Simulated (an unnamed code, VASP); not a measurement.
Two plane-wave programs on InHO2

File INCAR:

```
PREC = Accurate
ENCUT = 520
EDIFF = 1E-6
ISMEAR = 0
SIGMA = 0.02
LREAL = False
LASPH = True
NELM = 100
ALGO = Fast
ISIF = 2
LWAVE = False
LCHARG = True
GGA = PE
LELF = True
LVHAR = True
NBANDS = 36
```

Contents of KPOINTS:

```
regular mesh
0
Gamma
  8 6 6
```

File POSCAR:

```
InHO2
1.0
    3.2700000000      0.0000000000      0.0000000000
    0.0000000000      4.5600000000      0.0000000000
    0.0000000000      0.0000000000      5.2600000000
In H O
2 2 4
Direct
    0.0000000000      0.7356200000      0.0000000000
    0.5000000000      0.2643800000      0.5000000000
    0.0000000000      0.7870000000      0.4800000000
    0.5000000000      0.2130000000      0.9800000000
    0.0000000000      0.9820000000      0.3640000000
    0.5000000000      0.0180000000      0.8640000000
    0.0000000000      0.5220000000      0.6380000000
    0.5000000000      0.4780000000      0.1380000000
```

Input for the unnamed code:

```yaml
crystal:
  lattice:
    - [3.27, 0.0, 0.0]
    - [0.0, 4.56, 0.0]
    - [0.0, 0.0, 5.26]
  atoms:
    - { symbol: In, position: [0.0, 0.73562, 0.0] }
    - { symbol: In, position: [0.5, 0.26438, 0.5] }
    - { symbol: H, position: [0.0, 0.787, 0.48] }
    - { symbol: H, position: [0.5, 0.213, 0.98] }
    - { symbol: O, position: [0.0, 0.982, 0.364] }
    - { symbol: O, position: [0.5, 0.018, 0.864] }
    - { symbol: O, position: [0.0, 0.522, 0.638] }
    - { symbol: O, position: [0.5, 0.478, 0.138] }
basis:
  ecutwfc: 420
kpoints:
  mp_grid: { grid: [8, 6, 6] }
hamiltonian:
  xc: pbe
scf:
  occupations: { method: gaussian, width: 0.02 }
output:
  forces: true
  stress: true
  eigenvalues: true
  populations: true
```

Alike in both runs: task single point; functional PBE; k mesh 8 × 6 × 6; occupations gaussian, width 0.02 eV; no spin polarisation.

|  | VASP | unnamed code |
| --- | --- | --- |
| version | VASP 6.6.1 | unnamed code |
| potentials or method | VASP PAW PBE potentials, release 64 (In_d, H, O) | scalar-relativistic, plane waves, PAW |
| plane-wave cutoff (eV) | 520 | 420 |
| valence electrons in the cell | 52 | 52 |

```tsv
	VASP	unnamed code	unnamed code less VASP
gap on the k mesh at the Fermi level (eV)	2.17	2.17	+0.008
least direct gap on the mesh (eV)	2.17	2.17	+0.008
pressure (GPa)	8.0	7.6	-0.41
largest component of the traceless stress (GPa)	2.12	2.14	+0.021
rms of the force components (eV/Å)	0.254	0.272	+0.0180
```

Atom by atom the forces differ by 0.035 eV/Å (rms over components). The functional is the same, so the differences come from potentials, cutoffs and numerics.

Caveats: spin-orbit coupling is left out, which moves the levels of the heavy elements.

Run times:

|  | unnamed code | VASP |
| --- | --- | --- |
| wall time | 24 s | not given |
| run on | 1 thread | 1 core |
| processor | Arm Neoverse V1 | AMD EPYC 7R13 (Zen 3) |
| launch command | `dft run input.yaml --threads 1 --pin off --max-ram 2560MiB --backend cpu --events-out ev --progress --plain --runs-dir out` | `mpirun -np 1 vasp_std > vasp.out` |

Each time is that of a single run on a host shared with other jobs, which can slow it. A run may also have computed things that aren't shown. The unnamed code was a development build.
